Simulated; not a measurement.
Bulk crystal (TaN) after relaxation:

```cif
data_structure
_symmetry_space_group_name_H-M 'Fm-3m'
_symmetry_Int_Tables_number 225
_cell_length_a 4.4173
_cell_length_b 4.4173
_cell_length_c 4.4173
_cell_angle_alpha 90.000
_cell_angle_beta 90.000
_cell_angle_gamma 90.000
_cell_volume 86.19
loop_
_atom_site_label
_atom_site_type_symbol
_atom_site_symmetry_multiplicity
_atom_site_Wyckoff_symbol
_atom_site_fract_x
_atom_site_fract_y
_atom_site_fract_z
_atom_site_occupancy
Ta1 Ta 4 b 0.50000 0.00000 0.00000 1
N1 N 4 a 0.00000 0.00000 0.00000 1
```

Miller indices refer to the conventional cell of Fm-3m (No. 225), a = 4.417 Å, b = 4.417 Å, c = 4.417 Å, α = 90.00°, β = 90.00°, γ = 90.00°.

Consider the (111) slab of 9 planes, 10.2 Å thick with 15 Å of vacuum as cut; outer planes N (top) and N (bottom), all atoms relaxed.

Computed with DFT PBE, scalar-relativistic, plane waves, PAW. Plane waves to 420 eV, a k mesh through Γ of 12×12×1 on the computed 9-atom cell and Gaussian smearing (0.10 eV); no spin polarisation. A dipole correction removes the field between periodic images along c.

The slab isn't stoichiometric (Ta4N5), so its surface energy depends on the chemical potentials; it is given with the excess atoms taken from the element's standard state, a limit at which the compound may itself be unstable, so the figure can be too low. The work function read from the bulk's Fermi level differs by 0.49 eV, so the slab's middle doesn't match the bulk reference (too thin, or relaxed to another structure or magnetic state).

Q: Estimate the surface energy with the excess atoms taken from the elements.

A: -0.64 J/m².

Q: Estimate the work function.

A: 5.56 eV.

Q: The top two planes lie 1.275 Å apart in the bulk. How does relaxation change this?

A: The spacing becomes 0.907 Å (-28.9 %).

Spin-orbit coupling is left out, which matters for the bands of heavy elements. Spin polarisation was left out, and a magnetic state may lie lower.

The reference crystal is the rock-salt form of TaN, which isn't its usual structure.

Timing: 6 of the runs behind this took 4 s to 2.1 min of wall time each (median 8.3 s), on 1 to 2 threads of Arm Neoverse V1 or Arm Neoverse V2 (where recorded). Among them: PBE cell relaxation (2 atoms), 5.5 s on 2 threads; PBE single point (2 runs, 2 to 9 atoms), 11 to 26 s each on one thread; PBE relaxation (9 atoms), 2.1 min on one thread. Launch command of the longest: `dft run input.yaml --threads 1 --pin off --max-ram 2560MiB --backend cpu --events-out ev --progress --plain --runs-dir out`. The times give a sense of scale, and aren't a controlled comparison. Some hosts were shared with other jobs. The program was a development build.
